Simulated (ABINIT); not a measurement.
# TaSe2 (P-3m1) in ABINIT: further runs

One crystal, TaSe2, is run at these levels: rPW86PBE, HCTH407, SOGGA, PBE, LDA; tasks: band structure, equation of state.

All numbers are computed with ABINIT 10.8.3 (patched build); they aren't measurements. Logs are shortened: lines on timing, memory, paths and dates and some standing lists are left out, and cuts for length are marked. The log counts tension as positive stress, the text compression.

### 1 The structure

The structure is trigonal, space group P-3m1 (No. 164). The conventional cell has a = 3.510 Å, b = 3.510 Å, c = 6.600 Å, α = 90.00°, β = 90.00°, γ = 120.00°. Ta (site symmetry -3m) has 6 Se at 2.60 Å as nearest neighbours. Se (site symmetry 3m) is surrounded by 3 Ta at 2.60 Å.

The cell is a database's computed one.

### 2 Band structure, rPW86PBE

run.abi

```
ndtset 2

pp_dirpath "./"
pseudos "Ta.GGA_PBE-JTH.xml, Se.GGA_PBE-JTH.xml"

acell 3*1.0
rprim
     6.6326508515     0.0000000000     0.0000000000
    -3.3163254259     5.7440441319     0.0000000000
     0.0000000000     0.0000000000    12.4714343589
ntypat 2
znucl 73 34
natom 3
typat 1 2 2
xcart
     0.0000000000     0.0000000000     0.0000000000
    -0.0000000004     3.8293627548     3.0755463802
     3.3163254261     1.9146813771     9.3958879787

ecut 19.0
pawecutdg 38.0

ixc -144130

occopt 3
tsmear 0.00183747

nstep 100

iomode 3
prtwf 0
prteig 0
prtebands 0
enunit 1
prtden1 1
prtvha1 1
prtvclmb1 1
prtpot1 1

kptopt1 1
ngkpt1 9 9 4
nshiftk1 1
shiftk1 0.0 0.0 0.0
nband1 17
tolvrs1 1.0e-9

iscf2 -2
getden2 1
nband2 23
nbdbuf2 4
tolwfr2 1.0e-11
kptopt2 -7
ndivsm2 5
prteig2 1
kptbounds2
     0.0000000000     0.0000000000     0.0000000000
     0.5000000000     0.0000000000     0.0000000000
     0.3333333333     0.3333333333     0.0000000000
     0.0000000000     0.0000000000     0.0000000000
     0.0000000000     0.0000000000     0.5000000000
     0.5000000000     0.0000000000     0.5000000000
     0.3333333333     0.3333333333     0.5000000000
     0.0000000000     0.0000000000     0.5000000000
```

Potentials or basis: JTH PAW PBE v2.0.

Run with:

```bash
$ abinit run.abi > log 2>&1
```

run.abo:

```text
.Version 10.8.3 of ABINIT
 DATASET    1 : space group P-3 m 1 (#164); Bravais hP (primitive hexag.)
================================================================================
 Values of the parameters that define the memory need for DATASET  1.
     intxc =       0    ionmov =       0      iscf =      17    lmnmax =      18
     lnmax =       6     mgfft =      50  mpssoang =       3    mqgrid =    3461
     natom =       3  nloc_mem =       2    nspden =       1   nspinor =       1
    nsppol =       1      nsym =      12    n1xccc =       1    ntypat =       2
    occopt =       3   xclevel =       2
       mpw =        1902          nfft =       45000          nkpt =          43
 PAW method is used; the additional fine FFT grid is defined by:
   mgfftf=        72    nfftf =    115200
================================================================================
================================================================================

 DATASET    2 : space group P-3 m 1 (#164); Bravais hP (primitive hexag.)
================================================================================
 Values of the parameters that define the memory need for DATASET  2.
     intxc =       0    ionmov =       0      iscf =      -2    lmnmax =      18
     lnmax =       6     mgfft =      50  mpssoang =       3    mqgrid =    3461
     natom =       3  nloc_mem =       2    nspden =       1   nspinor =       1
    nsppol =       1      nsym =      12    n1xccc =       1    ntypat =       2
    occopt =       3   xclevel =       2
       mpw =        1926          nfft =       45000          nkpt =          66
 PAW method is used; the additional fine FFT grid is defined by:
   mgfftf=        72    nfftf =    115200
================================================================================
================================================================================

--------------------------------------------------------------------------------
------------- Echo of variables that govern the present computation ------------
--------------------------------------------------------------------------------
 -outvars: echo values of preprocessed input variables --------
            acell      1.0000000000E+00  1.0000000000E+00  1.0000000000E+00 Bohr
              amu      1.80947900E+02  7.89600000E+01
             ecut      1.90000000E+01 Hartree
           enunit           1
           getden1          0
           getden2          1
             iscf1         17
             iscf2         -2
                       outvar_i_n : Printing only first  50 k-points.
              ixc     -144130
           jdtset        1    2
                       outvar_i_n : Printing only first  50 k-points.
           kptopt1          1
           kptopt2         -7
         kptrlatt        9    0    0      0    9    0      0    0    4
          kptrlen1     4.98857374E+01
          kptrlen2     3.00000000E+01
            natom           3
            nband1         17
            nband2         23
           nbdbuf1          0
           nbdbuf2          4
           ndtset           2
           ndivsm1          0
           ndivsm2          5
            ngfft          30      30      50
          ngfftdg          40      40      72
             nkpt1         43
             nkpt2         66
            nstep         100
             nsym          12
           ntypat           2
           occopt           3
        pawecutdg      3.80000000E+01 Hartree
         pawxcdev           0
        prtebands           0
           prteig1          0
           prteig2          1
           prtpot1          1
           prtpot2          0
         prtvclmb1          1
         prtvclmb2          0
           prtvha1          1
           prtvha2          0
            prtwf           0
            rprim      6.6326508515E+00  0.0000000000E+00  0.0000000000E+00
                      -3.3163254259E+00  5.7440441319E+00  0.0000000000E+00
                       0.0000000000E+00  0.0000000000E+00  1.2471434359E+01
           shiftk1     0.00000000E+00  0.00000000E+00  0.00000000E+00
           shiftk2     5.00000000E-01  5.00000000E-01  5.00000000E-01
          spgroup         164
           tolvrs1     1.00000000E-09
           tolvrs2     0.00000000E+00
           tolwfr1     0.00000000E+00
[... 241 lines left out ...]
 R(1)=  6.6326509  0.0000000  0.0000000  G(1)=  0.1507693  0.0870467  0.0000000
 R(2)= -3.3163254  5.7440441  0.0000000  G(2)=  0.0000000  0.1740934  0.0000000
 R(3)=  0.0000000  0.0000000 12.4714344  G(3)=  0.0000000  0.0000000  0.0801832
 Unit cell volume ucvol=  4.7513969E+02 bohr^3
 Angles (23,13,12)=  9.00000000E+01  9.00000000E+01  1.20000000E+02 degrees

 Coarse grid specifications (used for wave-functions):

 getcut: wavevector=  0.0000  0.0000  0.0000  ngfft=  30  30  50
         ecut(hartree)=     19.000   => boxcut(ratio)=   2.04320

 Fine grid specifications (used for densities):

 getcut: wavevector=  0.0000  0.0000  0.0000  ngfft=  40  40  72
         ecut(hartree)=     38.000   => boxcut(ratio)=   2.08046
--------------------------------------------------------------------------------

================================================================================
 Non-SCF case, kpt    1 (  0.00000  0.00000  0.00000), residuals and eigenvalues=
  5.71E-12  6.22E-12  7.02E-12  6.60E-12  4.52E-12  8.84E-12  3.84E-12  6.95E-12
  6.19E-12  7.35E-12  6.53E-12  6.44E-12  2.28E-12  5.36E-12  6.60E-12  3.68E-12
  7.68E-12  4.50E-12  3.88E-12  4.46E-12  2.90E-11  1.39E-07  4.30E-05
 -2.4847E+00 -1.2532E+00 -1.2532E+00 -1.2516E+00 -4.9703E-01 -4.4791E-01
 -1.9008E-01 -7.6355E-02 -7.6355E-02 -5.7619E-03  3.7124E-02  3.7124E-02
  4.1317E-02  4.8448E-02  4.8448E-02  1.8472E-01  1.8472E-01  1.9691E-01
  2.3868E-01  3.8281E-01  3.8281E-01  4.2631E-01  4.6054E-01
 Non-SCF case, kpt    2 (  0.04545  0.00000  0.00000), residuals and eigenvalues=
  9.13E-12  3.51E-12  8.87E-12  5.01E-12  5.62E-12  6.66E-12  6.39E-12  9.12E-12
  4.22E-12  4.13E-12  6.66E-12  9.68E-12  2.60E-12  3.96E-12  9.41E-12  6.59E-12
[... 503 lines left out ...]
  2.58E-12  3.11E-12  4.85E-12  4.62E-12  2.62E-12  4.17E-12  5.71E-12  7.06E-12
  9.78E-12  6.93E-12  9.65E-12  1.98E-11  8.63E-11  6.75E-09  1.31E-05
 -2.4847E+00 -1.2534E+00 -1.2533E+00 -1.2516E+00 -4.9014E-01 -4.5720E-01
 -1.5753E-01 -8.8111E-02 -7.5208E-02 -6.3397E-02  1.9805E-02  2.5181E-02
  5.3121E-02  5.5344E-02  7.5212E-02  1.8666E-01  1.9223E-01  2.5288E-01
  2.6839E-01  3.4346E-01  3.7792E-01  3.8999E-01  4.3315E-01
 Non-SCF case, kpt   66 (  0.00000  0.00000  0.50000), residuals and eigenvalues=
  4.44E-12  4.55E-12  9.66E-12  3.96E-12  3.06E-12  5.87E-12  2.74E-12  7.47E-12
  8.61E-12  4.38E-12  2.46E-12  9.15E-12  3.64E-12  4.67E-12  3.20E-12  4.70E-12
  4.46E-12  3.10E-12  5.69E-12  8.56E-12  1.29E-11  4.91E-11  5.71E-08
 -2.4847E+00 -1.2532E+00 -1.2532E+00 -1.2516E+00 -4.9105E-01 -4.5748E-01
 -1.5868E-01 -7.5668E-02 -7.5668E-02 -7.5401E-02  3.3726E-02  3.3726E-02
  4.8067E-02  4.8067E-02  6.9307E-02  1.9319E-01  1.9319E-01  2.4589E-01
  2.6479E-01  3.4074E-01  3.8630E-01  3.8630E-01  4.2728E-01

--- !ResultsGS
iteration_state: {dtset: 2, }
comment   : Summary of ground state results
lattice_vectors:
- [  6.6326509,   0.0000000,   0.0000000, ]
- [ -3.3163254,   5.7440441,   0.0000000, ]
- [  0.0000000,   0.0000000,  12.4714344, ]
lattice_lengths: [   6.63265,    6.63265,   12.47143, ]
lattice_angles: [ 90.000,  90.000, 120.000, ] # degrees, (23, 13, 12)
lattice_volume:   4.7513969E+02
convergence: {deltae:  0.000E+00, res2:  0.000E+00, residm:  9.992E-12, diffor:  0.000E+00, }
etotal    :  -7.82728406E+01
entropy   :   0.00000000E+00
fermie    :   4.31443723E-02
cartesian_stress_tensor: null
pressure_GPa: null
xred      :
- [  0.0000E+00,   0.0000E+00,   0.0000E+00, Ta]
- [  3.3333E-01,   6.6667E-01,   2.4661E-01, Se]
- [  6.6667E-01,   3.3333E-01,   7.5339E-01, Se]
cartesian_forces: null
force_length_stats: {min: null, max: null, mean: null, }
...

 Integrated electronic density in atomic spheres:
 ------------------------------------------------
 Atom  Sphere_radius  Integrated_density
    1        2.41973         10.48167371
    2        2.21132          4.01931896
    3        2.21132          4.01931896

================================================================================

 ----iterations are completed or convergence reached----

 Mean square residual over all n,k,spin=   57.784E-13; max=  99.920E-13
 reduced coordinates (array xred) for    3 atoms
       0.000000000000      0.000000000000      0.000000000000
       0.333333333333      0.666666666667      0.246607269997
       0.666666666667      0.333333333333      0.753392730003

 cartesian coordinates (angstrom) at end:
    1      0.00000000000000     0.00000000000000     0.00000000000000
    2     -0.00000000005292     2.02641150064032     1.62750905437293
    3      1.75492383802807     1.01320575032016     4.97208979115237
 length scales=  1.000000000000  1.000000000000  1.000000000000 bohr
              =  0.529177210544  0.529177210544  0.529177210544 angstroms
 Eigenvalues (   eV  ) for nkpt=  66  k points:
 kpt#   1, nband= 23, wtk=  1.00000, kpt=  0.0000  0.0000  0.0000 (reduced coord)
 -67.61131  -34.10265  -34.10265  -34.05723  -13.52501  -12.18828   -5.17221   -2.07773
  -2.07773   -0.15679    1.01020    1.01020    1.12430    1.31834    1.31834    5.02641
   5.02641    5.35811    6.49470   10.41679   10.41679   11.60036   12.53190
 kpt#   2, nband= 23, wtk=  1.00000, kpt=  0.0455  0.0000  0.0000 (reduced coord)
 -67.61118  -34.10621  -34.10348  -34.05653  -13.49880  -12.18291   -5.13642   -2.15798
  -2.06412   -0.11400    0.58697    0.76011    1.15636    1.52960    1.56583    4.89161
   5.01574    5.52612    6.72154   10.29079   10.51927   11.63222   12.53280
 kpt#   3, nband= 23, wtk=  1.00000, kpt=  0.0909  0.0000  0.0000 (reduced coord)
 -67.61080  -34.11660  -34.10589  -34.05448  -13.42130  -12.16710   -5.03039   -2.35931
  -2.02641   -0.12251    0.01774    0.41852    1.13079    1.73937    1.89763    4.65307
   4.99593    5.96767    7.22962   10.04027   10.81421   11.45601   12.49980
 kpt#   4, nband= 23, wtk=  1.00000, kpt=  0.1364  0.0000  0.0000 (reduced coord)
 -67.61021  -34.13293  -34.10970  -34.05124  -13.29598  -12.14177   -4.85858   -2.61114
  -1.97443   -0.82745    0.01234    0.10348    1.05851    1.90777    2.19249    4.50726
   4.99498    6.54255    7.78986    9.85272   10.81699   11.26617   12.24240
 kpt#   5, nband= 23, wtk=  1.00000, kpt=  0.1818  0.0000  0.0000 (reduced coord)
[... 233 lines left out ...]
  -1.98565   -1.19648   -0.69950   -0.09192    1.50695    1.99097    2.70988    4.39690
   4.99522    7.84304    7.87110    9.60106    9.61087   11.43103   11.50749
 kpt#  64, nband= 23, wtk=  1.00000, kpt=  0.0513  0.0513  0.5000 (reduced coord)
 -67.61082  -34.11589  -34.10584  -34.05462  -13.26400  -12.41873   -4.19500   -2.73139
  -2.01473   -1.42969   -0.06988    0.30606    1.50065    1.77980    2.38057    4.72028
   5.14554    7.31669    7.55929    9.49704    9.88840   10.93589   11.98481
 kpt#  65, nband= 23, wtk=  1.00000, kpt=  0.0256  0.0256  0.5000 (reduced coord)
 -67.61118  -34.10605  -34.10345  -34.05658  -13.33741  -12.44116   -4.28662   -2.39761
  -2.04651   -1.72513    0.53891    0.68521    1.44549    1.50597    2.04662    5.07921
   5.23074    6.88128    7.30324    9.34609   10.28371   10.61213   11.78674
 kpt#  66, nband= 23, wtk=  1.00000, kpt=  0.0000  0.0000  0.5000 (reduced coord)
 -67.61131  -34.10265  -34.10265  -34.05725  -13.36226  -12.44876   -4.31787   -2.05903
  -2.05903   -2.05177    0.91773    0.91773    1.30797    1.30797    1.88595    5.25689
   5.25689    6.69094    7.20527    9.27211   10.51164   10.51164   11.62687

== END DATASET(S) ==============================================================
================================================================================

 -outvars: echo values of variables after computation  --------
            acell      1.0000000000E+00  1.0000000000E+00  1.0000000000E+00 Bohr
           etotal1    -7.8272840617E+01
            fcart1    -8.4576705059E-29  1.7774259569E-28 -0.0000000000E+00
                       2.7064545619E-29 -2.3829227115E-28  1.4151719873E-02
                       5.7512159440E-29  6.0549675457E-29 -1.4151719873E-02
            rprim      6.6326508515E+00  0.0000000000E+00  0.0000000000E+00
                      -3.3163254259E+00  5.7440441319E+00  0.0000000000E+00
                       0.0000000000E+00  0.0000000000E+00  1.2471434359E+01
           strten1    -1.9133549279E-04 -1.9133549316E-04 -2.0489500819E-04
                       0.0000000000E+00  0.0000000000E+00  3.9782550908E-13
           xangst      0.0000000000E+00  0.0000000000E+00  0.0000000000E+00
                      -5.2917712044E-11  2.0264115006E+00  1.6275090544E+00
                       1.7549238380E+00  1.0132057503E+00  4.9720897912E+00
             xred      0.0000000000E+00  0.0000000000E+00  0.0000000000E+00
                       3.3333333333E-01  6.6666666667E-01  2.4660727000E-01
                       6.6666666667E-01  3.3333333333E-01  7.5339273000E-01
 Calculation completed.
```

Wall time 2 min (1 thread of Intel Xeon at 2.70GHz, shared host); peak memory 0.17 GiB.

What came out:

```yaml
Free_energy: -2129.9125 eV
Pressure: 5.8 GPa
Largest_force: 0.728 eV/Å
Band_gap_on_the_k_mesh: none (metal or under the smearing width)
Valence_electrons_inside_the_program's_atomic_spheres: Ta 10.48; Se 4.02
```

Forces on the atoms (eV/Å):
```
Ta   0.000  0.000  0.000
Se   0.000  0.000  0.728
Se   0.000  0.000 -0.728
```

Levels at the corners of the path, in eV from the Fermi level:
| point | band 10 | band 11 | band 12 | band 13 | band 14 | band 15 |
| --- | --- | --- | --- | --- | --- | --- |
| Γ | -1.33 | -0.16 | -0.16 | -0.05 | 0.14 | 0.14 |
| M | -3.32 | -3.04 | -1.67 | -0.85 | 2.06 | 2.55 |
| K | -3.40 | -3.40 | -3.07 | 1.23 | 1.76 | 1.76 |
| Γ | -1.33 | -0.16 | -0.16 | -0.05 | 0.14 | 0.14 |
| A | -3.23 | -0.26 | -0.26 | 0.13 | 0.13 | 0.71 |
| L | -3.40 | -2.17 | -1.48 | -1.14 | 2.06 | 2.55 |
| H | -3.45 | -3.25 | -3.25 | 1.24 | 1.24 | 1.25 |
| A | -3.23 | -0.26 | -0.26 | 0.13 | 0.13 | 0.71 |

Caveat: the PAW data sets were made with another functional, which shifts forces and pressure a little; spin-orbit coupling is left out, which moves the levels of the heavy elements.

### 3 Band structure, HCTH407

run.abi, as its differences from that of step 2:

```diff
@@ -1,3 +1,5 @@
+# Datasets: ground state, then fixed potential
 ndtset 2
 
+# Pseudopotentials
 pp_dirpath "./"
@@ -5,7 +7,8 @@
 
-acell 3*1.0
+# Structure
+acell 3.5098476785 3.5098476785 6.59959885 Angstrom
 rprim
-     6.6326508515     0.0000000000     0.0000000000
-    -3.3163254259     5.7440441319     0.0000000000
-     0.0000000000     0.0000000000    12.4714343589
+     1.0000000000     0.0000000000     0.0000000000
+    -0.5000000000     0.8660254038     0.0000000000
+     0.0000000000     0.0000000000     1.0000000000
 ntypat 2
@@ -19,7 +22,10 @@
 
-ecut 19.0
+# Plane-wave basis
+ecut 517.016339 eV
 pawecutdg 38.0
 
-ixc -144130
+# Exchange and correlation
+ixc 27
 
+# Bands and occupations
 occopt 3
@@ -27,4 +33,6 @@
 
+# SCF cycle
 nstep 100
 
+# Output
 iomode 3
@@ -33,8 +41,5 @@
 prtebands 0
-enunit 1
 prtden1 1
-prtvha1 1
-prtvclmb1 1
-prtpot1 1
 
+# Dataset 1
 kptopt1 1
@@ -46,2 +51,3 @@
 
+# Dataset 2: bands along G-M-K-G-A-L-H-A
 iscf2 -2
```

Potentials or basis: JTH PAW PBE v2.0.

Run with:

```bash
$ abinit run.abi > log 2>&1
```

run.abo:

```text
.Version 10.8.3 of ABINIT
 DATASET    1 : space group P-3 m 1 (#164); Bravais hP (primitive hexag.)
================================================================================
 Values of the parameters that define the memory need for DATASET  1.
     intxc =       0    ionmov =       0      iscf =       7    lmnmax =      18
     lnmax =       6     mgfft =      50  mpssoang =       3    mqgrid =    3461
     natom =       3  nloc_mem =       2    nspden =       1   nspinor =       1
    nsppol =       1      nsym =      12    n1xccc =       1    ntypat =       2
    occopt =       3   xclevel =       2
       mpw =        1902          nfft =       45000          nkpt =          43
 PAW method is used; the additional fine FFT grid is defined by:
   mgfftf=        72    nfftf =    115200
================================================================================
================================================================================

 DATASET    2 : space group P-3 m 1 (#164); Bravais hP (primitive hexag.)
[... 1179 lines left out ...]

== END DATASET(S) ==============================================================
================================================================================

 -outvars: echo values of variables after computation  --------
            acell      6.6326508560E+00  6.6326508560E+00  1.2471434367E+01 Bohr
           etotal1    -7.8674810374E+01
            fcart1     5.4129091201E-29  1.5625722688E-28 -0.0000000000E+00
                       2.1651636480E-28 -5.0002312600E-28 -4.5935802547E-03
                      -2.7064545600E-28  3.4376589913E-28  4.5935802547E-03
            rprim      1.0000000000E+00  0.0000000000E+00  0.0000000000E+00
                      -5.0000000000E-01  8.6602540380E-01  0.0000000000E+00
                       0.0000000000E+00  0.0000000000E+00  1.0000000000E+00
           strten1    -1.4294473538E-05 -1.4294474092E-05 -6.5999969894E-05
                       0.0000000000E+00  0.0000000000E+00  0.0000000000E+00
           xangst      0.0000000000E+00  0.0000000000E+00  0.0000000000E+00
                       9.1722697774E-17  2.0264115020E+00  1.6275090566E+00
                       1.7549238392E+00  1.0132057510E+00  4.9720897934E+00
             xred      0.0000000000E+00  0.0000000000E+00  0.0000000000E+00
                       3.3333333333E-01  6.6666666667E-01  2.4660727017E-01
                       6.6666666667E-01  3.3333333333E-01  7.5339272983E-01
 Calculation completed.
```

It took 2.5 min on 1 thread of Intel Xeon at 2.70GHz, shared host; peak memory 0.15 GiB.

What came out:

```yaml
Free_energy: -2140.8507 eV
Pressure: 0.9 GPa
Largest_force: 0.236 eV/Å
Band_gap_on_the_k_mesh: none (metal or under the smearing width)
Valence_electrons_inside_the_program's_atomic_spheres: Ta 10.51; Se 4.06
```

Forces on the atoms (eV/Å):
```
Ta   0.000  0.000  0.000
Se   0.000  0.000 -0.236
Se   0.000  0.000  0.236
```

Stress tensor (GPa, compression positive):
```
0.42 0.00 0.00
0.00 0.42 0.00
0.00 0.00 1.94
```

Levels at the corners of the path, in eV from the Fermi level:
```csv
point,band 8,band 9,band 10,band 11,band 12,band 13,band 14,band 15,band 16,band 17
Γ,-3.24,-3.24,-1.37,-0.22,-0.22,0.00,0.14,0.14,3.77,3.77
M,-4.40,-3.96,-3.32,-3.02,-1.69,-0.85,2.01,2.52,3.91,4.39
K,-4.75,-4.75,-3.42,-3.42,-3.08,1.25,1.72,1.72,3.62,3.62
Γ,-3.24,-3.24,-1.37,-0.22,-0.22,0.00,0.14,0.14,3.77,3.77
A,-3.23,-3.23,-3.05,-0.31,-0.31,0.13,0.13,0.65,3.97,3.97
L,-4.75,-3.95,-3.40,-2.23,-1.52,-1.10,2.01,2.51,4.00,4.54
H,-4.81,-4.81,-3.41,-3.28,-3.28,1.26,1.28,1.28,4.39,4.39
A,-3.23,-3.23,-3.05,-0.31,-0.31,0.13,0.13,0.65,3.97,3.97
```

Caveat: the PAW data sets were made with another functional, which shifts forces and pressure a little; spin-orbit coupling is left out, which moves the levels of the heavy elements.

[end of part 1 of 2]
